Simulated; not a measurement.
**Dielectric response of GaP (110) films**

Wanted: ε of zincblende GaP (110) by finite fields on slabs, and the band edges against the vacuum where run.

Method: plane-wave DFT, PBE, built-in PAW, in the first sound run; inputs show where later runs differ.

**What experiment says.**

“Temperature dependence of the optical phonon reflection band in GaP” (2021, arxiv:2105.06662) quotes from earlier work for GaP, zinc blende (literature value (Refs. 34, 36)): static dielectric constant (static dielectric constant (paper prints symbol eps_inf but compares …) 11.147 [Literature value printed with the symbol eps_inf, but compared with the static constant …].

## Step 1: The starting structure

The cell holds 10 atoms: 5 Ga and 5 P. Cell: a = 3.854 Å, b = 5.450 Å, c = 25.707 Å, α = 90.0°, β = 90.0°, γ = 90.0°. It derives from GaP (zincblende GaP). Vacuum lies along c.

## Step 2: Relaxation, 10 atoms, units 5

The structure is relaxed first, because levels and dipoles at a surface follow the positions of the outer atoms.

input.yaml

```yaml
crystal:
  lattice:
    - [3.85373196, 0.0, 0.0]
    - [0.0, 5.45, 0.0]
    - [0.0, 0.0, 25.7074639149]
  atoms:
    - { symbol: Ga, position: [0.5, 0.5, 0.3500928769] }
    - { symbol: P, position: [0.0, 0.75, 0.3500928769] }
    - { symbol: Ga, position: [0.0, 0.0, 0.4250464385] }
    - { symbol: P, position: [0.5, 0.25, 0.4250464385] }
    - { symbol: Ga, position: [0.5, 0.5, 0.5] }
    - { symbol: P, position: [0.0, 0.75, 0.5] }
    - { symbol: Ga, position: [0.0, 0.0, 0.5749535615] }
    - { symbol: P, position: [0.5, 0.25, 0.5749535615] }
    - { symbol: Ga, position: [0.5, 0.5, 0.6499071231] }
    - { symbol: P, position: [0.0, 0.75, 0.6499071231] }
kpoints:
  mp_grid: { grid: [8, 6, 1] }
hamiltonian:
  xc: pbe
scf:
  occupations: { method: fixed }
  convergence: { dr2_threshold: 1.0e-09 }
efield:
  axis: 3
  dipole_correction: true
  ramp_position: 0.97
  ramp_width: 0.06
relax:
  f_tol: 0.003
  max_steps: 100
output:
  write_potential: true
  write_density: true
  volumetric_format: npy
```

The run is started by

```sh
$ dft run input.yaml --threads 8 --pin off --max-ram 12288MiB --backend cpu --events-out ev --progress --plain --runs-dir out
```

Numbers of over 12 decimals in the logs are rounded to 6 here.

Output:

```text
Engine: dft, aarch64-unknown-linux-gnu
Pseudopotentials: kind: paw
Pseudopotential: Ga, paw, valence charge 13, recommended cutoff 420 eV (normal), Ga.paw
Pseudopotential: P, paw, valence charge 5, recommended cutoff 420 eV (normal), P.paw
Functional definition: PBE
  parameter kappa = 0.804
  parameter beta = 0.066725
  exchange = pbe_x(kappa = kappa, mu = beta*pi^2/3)
  correlation = pbe_c(beta = beta)
Crystal: 10 atoms, lattice volume = 539.930 Å³
Basis set: ecut = 420 eV, 10575 PW (Γ), exchange–correlation on 54×80×360 points (8 copies of the dense FFT grid, shifted against one another)
Bands: 55, of which v1, the nominal top of the filled ones, is band 45 counted from 1 (44 counted from 0)
Symmetry: 2 space group operations
k-points: 20 of 48 (time reversal used)
Non-local potential: Ga, projectors of the file, l = 0: 2, l = 1: 2, l = 2: 3, l = 3: 1
Non-local potential: P, projectors of the file, l = 0: 2, l = 1: 2, l = 2: 2
PAW form: soft (Blöchl's): semilocal exchange-correlation on the pseudo side does not see the compensation charge
PAW one-centre angular grid: Ga, 590 points (default); XC on 64 Gauss nodes
PAW one-centre angular grid: P, 110 points (default); XC on 64 Gauss nodes
Initial density: superposition of atomic densities (neutral atoms: chi_scale 0, normalization atom), corrected by the library's trained network
Initial wavefunctions: pseudopotential atomic-orbital guess
Functional: x = pbe(κ = 0.804, μ = 0.219515), c = pbe(β = 0.066725)
SCF iter   1: F=—  HF=-22694.395928 eV  |F-HF|=—  |Δ(HF+E_count)|=         —  Δρ=2.23e-3  dr2=6.14e-2  ethr=1.77e-3  p=0.000 e·Å  D=9.01e-15 V/Å  ΔV_dip=-0.00 eV  dr2_dipole=2.41e-8  V_vac-E_F(+/−)=4.91/4.91 eV  ⟨swp⟩=6.0  Hψ=4383  notcnv=0  defer=160
efield: sawtooth ramp at fractional position 0.9700 (set: `efield.ramp_position`, or a place that a band, a saddle search or an elastic batch's reference lends), width 0.0600; the density the first Hamiltonian is built on has a dipole p = 0.000 e·Å; the dipole correction subtracts the counter field D = 9.01e-15 V/Å, which shifts the + side's vacuum level by -0.00 eV against the − side's; the planar-averaged density in the ramp window peaks in size at 1.1e-6 e/Å³
preconditioner: auto → Resta (q_TF=auto, 2.024 Å⁻¹)  ε∞=2.3  [insulator: Δε(μ)=0.282 eV  Ē_g=13.468 eV  n_scr=72 (ndim 8)  ℏωp=15.2 eV  f_vac=0.569  ε∞_Penn≈2.3  vacuum switching on, ρ_ref=1.3e-2 e/Å³]
SCF iter   2: F=—  HF=-22694.379824 eV  |F-HF|=—  |Δ(HF+E_count)|=   1.61e-2  Δρ=1.02e-3  dr2=1.22e-2  ethr=6.83e-5  p=0.000 e·Å  D=3.09e-5 V/Å  ΔV_dip=-0.00 eV  dr2_dipole=2.73e-7  V_vac-E_F(+/−)=4.91/4.91 eV  ⟨swp⟩=3.1  Hψ=2200  notcnv=0  defer=160  κ⁻¹=1.0e0(r=1)
density mixer auto → broyden: gapped, with many states about μ (density of states about μ 0.50 of a free-electron gas's, 72 screened modes)
SCF iter   3: F=—  HF=-22694.379215 eV  |F-HF|=—  |Δ(HF+E_count)|=   6.09e-4  Δρ=5.12e-4  dr2=3.17e-3  ethr=1.36e-5  p=-0.000 e·Å  D=-5.39e-5 V/Å  ΔV_dip=0.00 eV  dr2_dipole=1.16e-6  V_vac-E_F(+/−)=4.89/4.89 eV  ⟨swp⟩=4.2  Hψ=2085  notcnv=0  defer=160  κ⁻¹=1.2e-1(r=2)
SCF iter   4: F=—  HF=-22694.379554 eV  |F-HF|=—  |Δ(HF+E_count)|=   3.39e-4  Δρ=2.55e-4  dr2=4.54e-4  ethr=3.53e-6  p=0.000 e·Å  D=1.21e-4 V/Å  ΔV_dip=-0.00 eV  dr2_dipole=5.40e-6  V_vac-E_F(+/−)=4.91/4.91 eV  ⟨swp⟩=2.2  Hψ=1250  notcnv=0  defer=160  κ⁻¹=1.2e-2(r=3)
SCF iter   5: F=—  HF=-22694.379826 eV  |F-HF|=—  |Δ(HF+E_count)|=   2.72e-4  Δρ=8.59e-5  dr2=1.46e-4  ethr=5.05e-7  p=-0.001 e·Å  D=-3.94e-4 V/Å  ΔV_dip=0.01 eV  dr2_dipole=5.82e-5  V_vac-E_F(+/−)=4.91/4.90 eV  ⟨swp⟩=2.6  Hψ=2065  notcnv=0  defer=160  κ⁻¹=4.8e-3(r=4)
SCF iter   6: F=—  HF=-22694.379839 eV  |F-HF|=—  |Δ(HF+E_count)|=   1.31e-5  Δρ=5.82e-5  dr2=8.18e-5  ethr=1.62e-7  p=0.001 e·Å  D=3.07e-4 V/Å  ΔV_dip=-0.01 eV  dr2_dipole=3.51e-5  V_vac-E_F(+/−)=4.90/4.91 eV  ⟨swp⟩=2.0  Hψ=1173  notcnv=0  defer=160  κ⁻¹=8.0e-4(r=5)
SCF iter   7: F=—  HF=-22694.379845 eV  |F-HF|=—  |Δ(HF+E_count)|=   5.77e-6  Δρ=2.38e-5  dr2=2.85e-6  ethr=9.08e-8  p=-0.000 e·Å  D=-1.51e-5 V/Å  ΔV_dip=0.00 eV  dr2_dipole=8.21e-8  V_vac-E_F(+/−)=4.91/4.91 eV  ⟨swp⟩=2.0  Hψ=1117  notcnv=0  defer=160  κ⁻¹=7.5e-5(r=6)
SCF iter   8: F=—  HF=-22694.379738 eV  |F-HF|=—  |Δ(HF+E_count)|=   1.07e-4  Δρ=7.51e-6  dr2=2.37e-7  ethr=3.17e-9  p=-0.000 e·Å  D=-2.99e-8 V/Å  ΔV_dip=0.00 eV  dr2_dipole=4.63e-12  V_vac-E_F(+/−)=4.91/4.91 eV  ⟨swp⟩=2.0  Hψ=1924  notcnv=0  defer=160  κ⁻¹=5.4e-6(r=7)
SCF iter   9: F=—  HF=-22694.379738 eV  |F-HF|=—  |Δ(HF+E_count)|=   3.86e-7  Δρ=2.83e-6  dr2=3.24e-8  ethr=2.64e-10  p=-0.000 e·Å  D=-2.58e-7 V/Å  ΔV_dip=0.00 eV  dr2_dipole=2.14e-11  V_vac-E_F(+/−)=4.91/4.91 eV  ⟨swp⟩=2.0  Hψ=1896  notcnv=0  defer=160  κ⁻¹=7.8e-7(r=8)
SCF iter  10: F=—  HF=-22694.379738 eV  |F-HF|=—  |Δ(HF+E_count)|=   5.94e-8  Δρ=6.57e-7  dr2=2.02e-9  ethr=3.61e-11  p=0.000 e·Å  D=1.75e-7 V/Å  ΔV_dip=-0.00 eV  dr2_dipole=1.11e-11  V_vac-E_F(+/−)=4.91/4.91 eV  ⟨swp⟩=2.0  Hψ=1832  notcnv=0  defer=160  κ⁻¹=2.9e-7(r=8)
SCF iter  11: F=-22694.379738 eV  HF=-22694.379738 eV  |F-HF|=7.53e-10  |Δ(HF+E_count)|=   4.07e-9  Δρ=2.94e-7  dr2=3.89e-10  ethr=1.11e-12  p=-0.000 e·Å  D=-6.15e-8 V/Å  ΔV_dip=0.00 eV  dr2_dipole=3.95e-13  V_vac-E_F(+/−)=4.91/4.91 eV  ⟨swp⟩=9.0  Hψ=7039  notcnv=0
SCF 1 converged in 11 iterations: F = -22694.379738 eV  dr2 = 3.89e-10
  greatest PAW one-centre occupation: 0.995 electrons in one spin orbital (limit 2), on the Ga atom at site 8 (counted from 0), in its partial waves of l = 2
relax step   1: F+E_penalty+E_count = -22694.37973844 eV  Δ(F+E_penalty+E_count) = +0.000e0 eV  max|allowed force component| = 1.529e0 eV/Å  Δτ_max = 0.0000 Å  (11 SCF iters, accepted)
Initial density: handed on by an earlier stage of this run
Initial wavefunctions: those handed on with the density
iter 1 solved again at ethr=1.43e-4 eV; its pass at ethr=3.10e-3 eV (dr2=1.29e-1 eV) is discarded
SCF iter   1: F=—  HF=-22695.436134 eV  |F-HF|=—  |Δ(HF+E_count)|=         —  Δρ=6.76e-3  dr2=1.28e-1  ethr=1.43e-4  p=-0.000 e·Å  D=-6.15e-8 V/Å  ΔV_dip=0.00 eV  dr2_dipole=4.39e-12  V_vac-E_F(+/−)=5.04/5.04 eV  ⟨swp⟩=1.1  Hψ=4168  notcnv=0  defer=160
[...]
SCF 3 converged in 11 iterations: F = -22695.756543 eV  dr2 = 2.52e-10
relax step   3: F+E_penalty+E_count = -22695.75654310 eV  Δ(F+E_penalty+E_count) = -3.403e-1 eV  max|allowed force component| = 3.232e-1 eV/Å  Δτ_max = 0.1972 Å  (11 SCF iters, accepted)
[...]
relax step   4: F+E_penalty+E_count = -22695.76325494 eV  Δ(F+E_penalty+E_count) = -6.712e-3 eV  max|allowed force component| = 2.941e-1 eV/Å  Δτ_max = 0.0866 Å  (10 SCF iters, accepted)
[...]
relax step   5: F+E_penalty+E_count = -22695.78273471 eV  Δ(F+E_penalty+E_count) = -1.948e-2 eV  max|allowed force component| = 2.176e-2 eV/Å  Δτ_max = 0.0597 Å  (10 SCF iters, accepted)
SCF iter   1: F=—  HF=-22695.783043 eV  |F-HF|=—  |Δ(HF+E_count)|=         —  Δρ=1.37e-4  dr2=7.68e-5  ethr=6.21e-7  p=0.000 e·Å  D=4.38e-8 V/Å  ΔV_dip=-0.00 eV  dr2_dipole=2.68e-13  V_vac-E_F(+/−)=5.26/5.26 eV  ⟨swp⟩=3.9  Hψ=2743  notcnv=0  defer=160
efield: sawtooth ramp at fractional position 0.9700 (set: `efield.ramp_position`, or a place that a band, a saddle search or an elastic batch's reference lends), width 0.0600; the density the first Hamiltonian is built on has a dipole p = 0.000 e·Å; the dipole correction subtracts the counter field D = 4.38e-8 V/Å, which shifts the + side's vacuum level by -0.00 eV against the − side's; the planar-averaged density in the ramp window peaks in size at 6.5e-7 e/Å³
preconditioner: auto → Resta (q_TF=auto, 2.024 Å⁻¹)  ε∞=2.3  [insulator: Δε(μ)=0.973 eV  Ē_g=13.507 eV  n_scr=72 (ndim 8)  ℏωp=15.2 eV  f_vac=0.576  ε∞_Penn≈2.3  vacuum switching on, ρ_ref=1.3e-2 e/Å³]
SCF iter   2: F=—  HF=-22695.783029 eV  |F-HF|=—  |Δ(HF+E_count)|=   1.33e-5  Δρ=6.98e-5  dr2=2.07e-5  ethr=8.53e-8  p=-0.000 e·Å  D=-5.61e-8 V/Å  ΔV_dip=0.00 eV  dr2_dipole=4.73e-13  V_vac-E_F(+/−)=5.25/5.25 eV  ⟨swp⟩=2.0  Hψ=1420  notcnv=0  defer=160  κ⁻¹=1.0e0(r=1)
density mixer auto → broyden: gapped, where msr1 would fit the directions that read negative (density of states about μ 0.07 of a free-electron gas's, 72 screened modes)
SCF iter   3: F=—  HF=-22695.783027 eV  |F-HF|=—  |Δ(HF+E_count)|=   2.45e-6  Δρ=3.72e-5  dr2=6.24e-6  ethr=2.29e-8  p=0.000 e·Å  D=6.05e-8 V/Å  ΔV_dip=-0.00 eV  dr2_dipole=1.20e-12  V_vac-E_F(+/−)=5.26/5.26 eV  ⟨swp⟩=2.0  Hψ=1272  notcnv=0  defer=146  κ⁻¹=1.6e-1(r=2)
SCF iter   4: F=—  HF=-22695.782917 eV  |F-HF|=—  |Δ(HF+E_count)|=   1.10e-4  Δρ=1.00e-5  dr2=4.51e-7  ethr=6.93e-9  p=-0.000 e·Å  D=-1.28e-7 V/Å  ΔV_dip=0.00 eV  dr2_dipole=3.62e-12  V_vac-E_F(+/−)=5.26/5.26 eV  ⟨swp⟩=2.0  Hψ=1265  notcnv=0  defer=147  κ⁻¹=9.2e-3(r=3)
SCF iter   5: F=—  HF=-22695.782917 eV  |F-HF|=—  |Δ(HF+E_count)|=   6.08e-8  Δρ=2.24e-6  dr2=3.50e-8  ethr=5.01e-10  p=0.000 e·Å  D=3.27e-7 V/Å  ΔV_dip=-0.00 eV  dr2_dipole=1.76e-11  V_vac-E_F(+/−)=5.26/5.26 eV  ⟨swp⟩=2.8  Hψ=1743  notcnv=0  defer=147  κ⁻¹=5.7e-4(r=4)
SCF iter   6: F=—  HF=-22695.782917 eV  |F-HF|=—  |Δ(HF+E_count)|=   8.54e-9  Δρ=8.90e-7  dr2=3.24e-9  ethr=3.89e-11  p=-0.000 e·Å  D=-7.16e-7 V/Å  ΔV_dip=0.00 eV  dr2_dipole=7.94e-11  V_vac-E_F(+/−)=5.26/5.26 eV  ⟨swp⟩=2.6  Hψ=1926  notcnv=0  defer=147  κ⁻¹=5.7e-5(r=5)
SCF iter   7: F=-22695.782917 eV  HF=-22695.782917 eV  |F-HF|=4.04e-10  |Δ(HF+E_count)|=   2.19e-9  Δρ=3.13e-7  dr2=9.36e-10  ethr=1.11e-12  p=0.000 e·Å  D=1.16e-6 V/Å  ΔV_dip=-0.00 eV  dr2_dipole=2.16e-10  V_vac-E_F(+/−)=5.26/5.26 eV  ⟨swp⟩=8.7  Hψ=6938  notcnv=0
SCF 6 converged in 7 iterations: F = -22695.782917 eV  dr2 = 9.36e-10
relax step   6: F+E_penalty+E_count = -22695.78291685 eV  Δ(F+E_penalty+E_count) = -1.821e-4 eV  max|allowed force component| = 1.708e-3 eV/Å  Δτ_max = 0.0035 Å  (7 SCF iters, accepted)
NSCF: frozen V_eff on 20 k-points
the band table was solved once a step of the walk had ended and its energy, with any forces and stress, was formed, with the checks that follow a solve (6086 applications of the Hamiltonian). They found nothing against the state; the energy, forces and stress were not computed again (output.eigenvalues in the input reference)
WARN: The output density's exchange-correlation potential varies sharply where the density is thin. Do not read a vacuum level from v_tot or v_xc, or from such a field of the output density. On a cell that repeats whose density bears no net charge and no dipole along the vacuum's axis use v_es (v_loc + v_h of the components); under efield.dipole_correction with no amplitude use v_es + v_field, which holds any externa [...]
SCF converged after 7 iterations
Stability not checked: this state was not tested for a lower state beside it, because the mixer in use, unlike msr1, does not test its closes by its own steps (another_mixer; see scf.mixing.algorithm and scf.lower_state_search)
Free energy (F): -22695.782917 eV
Harris-Foulkes:  -22695.782917 eV  (|F-HF|=4.04e-10)
Internal energy: -22695.782917 eV  (E = F + TS)
E sigma→0 (E₀):  -22695.782917 eV
Fermi energy:    -0.635773 eV
Dipole field:    D = -0.000011 V/Å  (p = -0.000032 e·Å, saw-weighted, corrected)
Work function:   Φ+ = 5.2570 eV   Φ− = 5.2567 eV
Levels:          The Fermi level and band energies are counted from a zero that moves with the ramp; work functions are not
--- Per-component energies (eV) ---
  E_band       = -974.460945
  E_kinetic    = 922.949388
  E_local      = -71998.553285  (includes V_loc(G=0)·N_el)
  E_nonlocal   = 2292.440420
  E_hartree    = 35244.502078
  E_xc         = -649.579997
  E_vxc        = -588.975671  (∫ρ·V_xc dr)
  E_paw        = -12789.573167  (= ΣΔE_a)
  E_vpaw       = -2091.328021  (= ΣTr[D̂ρ^β])
  E_aug_tail   = -0.000521  (compensation charges beyond the density's cutoff)
  E_efield     = 0.000000  (sawtooth field / dipole correction)
  E_vefield    = 0.000000  (∫n·V_field dr)
  E_ewald      = 24282.032168
  E_smearing   = -0.000000  (= −TS)
  E_closure    = -0.000000  (closes the sum)
  Σ components = -22695.782917   (vs F -22695.782917, Δ=0.00e0)
--- Forces (eV/Å), atoms counted from 1 ---
  atom   1  Ga     0.00000000     0.00030134    -0.00027374
  atom   2  P      0.00000000     0.00126670     0.00019257
  atom   3  Ga     0.00000000    -0.00170657    -0.00117765
  atom   4  P      0.00000000    -0.00012375    -0.00070817
  atom   5  Ga     0.00000000     0.00033093    -0.00000579
  atom   6  P      0.00000000     0.00019102     0.00000895
  atom   7  Ga     0.00000000    -0.00170877     0.00116716
  atom   8  P      0.00000000    -0.00012150     0.00072222
  atom   9  Ga     0.00000000     0.00029531     0.00027089
  atom  10  P      0.00000000     0.00126449    -0.00018736
  max |Σ_I F_I| component: 1.08e-5 eV/Å
--- Band table (eV; the first three rows and the last of 20) ---
  k-point 0: bands = [... 41 lower, -1.2160, -1.0970, -0.9804, -0.6358, 1.0551, 1.2034, 1.6036, 1.7606, ... 6 higher]
  k-point 1: bands = [... 41 lower, -1.3472, -1.0923, -1.0801, -0.8847, 1.1003, 1.5016, 1.6075, 1.8390, ... 6 higher]
  k-point 2: bands = [... 41 lower, -1.4377, -1.3972, -1.3871, -1.1347, 0.9676, 1.3318, 1.7501, 1.7793, ... 6 higher]
  k-point 19: bands = [... 41 lower, -2.4253, -2.0901, -1.4048, -1.3026, 0.6132, 1.7278, 1.9489, 2.5858, ... 6 higher]
--- Relaxed structure (6 steps of the walk, 6 accepted, 0 SCFs on fresh bases) ---
  F+E_penalty+E_count = -22695.78291685 eV   max|allowed force component| = 1.708e-3 eV/Å
  atoms:
    - { symbol: Ga, position: [0.500000, 0.550189, 0.363590] }
    - { symbol: P, position: [0.0, 0.761957, 0.339338] }
    - { symbol: Ga, position: [0.0, -0.024775, 0.421071] }
    - { symbol: P, position: [0.500000, 0.228946, 0.424052] }
    - { symbol: Ga, position: [0.500000, 0.480834, 0.500000] }
    - { symbol: P, position: [0.0, 0.736531, 0.500000] }
    - { symbol: Ga, position: [0.0, -0.024775, 0.578929] }
    - { symbol: P, position: [0.500000, 0.228946, 0.575948] }
    - { symbol: Ga, position: [0.500000, 0.550189, 0.636410] }
    - { symbol: P, position: [0.0, 0.761957, 0.660662] }
```

Elapsed: 40 s, on 8 threads of Arm Neoverse V2, shared host; peak memory 1.6 GiB.

Step by step:

```csv
step,energy less that of the first step (eV),largest force component (eV/Å)
1,0.0000,1.5293
2,-1.0365,0.8485
3,-1.3768,0.3232
4,-1.3835,0.2941
5,-1.4030,0.0218
6,-1.4032,0.0017
```

Forces are held to the 2 operations that the run works with; a distortion that breaks them can't arise in this run.

The atoms that moved most (Å):

```csv
atom,dx,dy,dz,length
Ga1,0.000,0.274,0.347,0.442
Ga9,0.000,0.274,-0.347,0.442
P2,0.000,0.065,-0.276,0.284
P10,0.000,0.065,0.276,0.284
Ga7,0.000,-0.135,0.102,0.169
Ga3,0.000,-0.135,-0.102,0.169
P8,0.000,-0.115,0.026,0.118
P4,0.000,-0.115,-0.026,0.118
```

This step gave:

- gap on the k-mesh: 0.9722 eV
- dipole along the normal: -3.24e-5 e·Å
- ionisation energy, upper face: 5.257 eV
- electron affinity, upper face: 4.285 eV

Running mean over 1.927 Å of the planar mean; the ramp of the sawtooth is left out. Electron's electrostatic potential energy less the highest filled level against z:

```
z (Å)  electron's electrostatic potential energy less the highest filled level (eV)
  3.0                                                                          5.26
  3.5                                                                          5.26
  4.0                                                                          5.26
  4.5                                                                          5.26
  5.0                                                                          5.26
  5.5                                                                          5.25
  6.0                                                                          5.23
  6.5                                                                          5.13
  7.0                                                                          4.75
  7.5                                                                          3.37
  8.0                                                                         0.835
  8.5                                                                         -1.45
  9.0                                                                         -2.79
  9.5                                                                         -3.35
 10.0                                                                         -3.75
 10.5                                                                         -4.16
 11.0                                                                         -3.85
 11.5                                                                         -3.44
 12.0                                                                         -3.30
 12.5                                                                         -3.37
 13.0                                                                         -3.42
 13.5                                                                         -3.31
 14.0                                                                         -3.35
 14.5                                                                         -3.65
 15.0                                                                         -4.13
 15.5                                                                         -3.96
 16.0                                                                         -3.50
 16.5                                                                         -3.08
 17.0                                                                         -2.11
 17.5                                                                        -0.226
 18.0                                                                          2.41
 18.5                                                                          4.34
 19.0                                                                          5.03
 19.5                                                                          5.20
 20.0                                                                          5.24
 20.5                                                                          5.25
 21.0                                                                          5.26
 21.5                                                                          5.26
 22.0                                                                          5.26
 22.5                                                                          5.26
```

The relaxation took 6 steps and lowered the energy by 1.4 eV; the largest force on the free atoms ends at 0.0017 eV/Å.

The gap is 0.97 eV, with the valence edge 5.26 eV and the conduction edge 4.28 eV under the upper vacuum level.

(Part 1 of 5 ends here.)

[Logs are printed without paths, hosts, clocks, repeated set-up lines and the standing remarks that a program may print on its own settings, such as how far it seeks lower states.]

[Hosts, paths, dates, database ids (printed as entryN), source tags and the programs' standing remarks are cut or masked in the printed files.]

[Maps of the electrostatic potential energy from the program leave out the sawtooth potential of an applied field or a dipole correction, so their vacuum need not be flat; planar profiles and work functions include it.]
